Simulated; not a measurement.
**BaP3 — Ba-137 NMR of the central transition**

Cell: a Materials Project structure (computed, not necessarily an observed phase), atoms as given.

Space group P2_1/c (No. 14); a = 6.5878, b = 7.8263, c = 8.2292 Å, β = 105.00°.

```
site  Wyckoff  site symmetry       x       y       z
  Ba       4e              1  0.3117  0.8885  0.6970
  P5       4e              1  0.0383  0.3694  0.5541
  P9       4e              1  0.1877  0.4570  0.8118
 P13       4e              1  0.2987  0.2286  0.9575
```

One atom of each set is listed.

All values are calculated (DFT, r2SCAN, plane waves and PAW, scalar-relativistic, 500 eV cutoff, Γ-centred 5×4×4 k-points, Fermi–Dirac smearing 0.05 eV), not measured.

Ba-137 has I = 3/2 and Q = 236.0 mb (Pyykkö 2018); at 18.8 T its Larmor frequency is ν₀ = 89.6 MHz (from the bare nuclear moment; shielding lowers the observed one by a per cent or two). Only the quadrupole interaction is simulated: positions count from each site's isotropic chemical shift, and shift anisotropy, dipolar and J coupling are left out.

Q: Simulate the second-order pattern (static powder, Gaussian broadening 100 kHz) of site Ba (10 P at 3.29–3.66 Å; also 1 P at 4.09 Å).

A: The calculation gives C_Q = -30.9 MHz and η = 0.38, so ν_Q = 15.5 MHz and the centre of gravity lies at -3121 ppm (-279 kHz).

| offset (kHz) | height |
| --- | --- |
| -1327.2 | 1 |
| -1237.5 | 19 |
| -1147.7 | 46 |
| -1058.0 | 51 |
| -968.2 | 55 |
| -878.4 | 60 |
| -788.7 | 66 |
| -698.9 | 75 |
| -609.2 | 95 |
| -519.4 | 100 |
| -429.7 | 81 |
| -339.9 | 72 |
| -250.2 | 68 |
| -160.4 | 66 |
| -70.6 | 66 |
| 19.1 | 61 |
| 108.9 | 56 |
| 198.6 | 62 |
| 288.4 | 81 |
| 378.1 | 99 |
| 467.9 | 65 |
| 557.7 | 46 |
| 647.4 | 18 |
| 737.2 | 1 |

With ν_Q/ν₀ up to 0.17, terms beyond second order are no longer negligible.

Without spin–orbit coupling (the program notes it for Ba) the gradients can shift by some per cent, and by up to a factor of two, as the program warns.

The run behind this (16 atoms in its input) took 3.3 min (wall time) on one thread of Arm Neoverse V1. Command: `dft run input.yaml --threads 1 --pin off --max-ram 2560MiB --backend cpu --events-out ev --progress --plain --runs-dir out`. The host was shared with other jobs. The program was a development build.
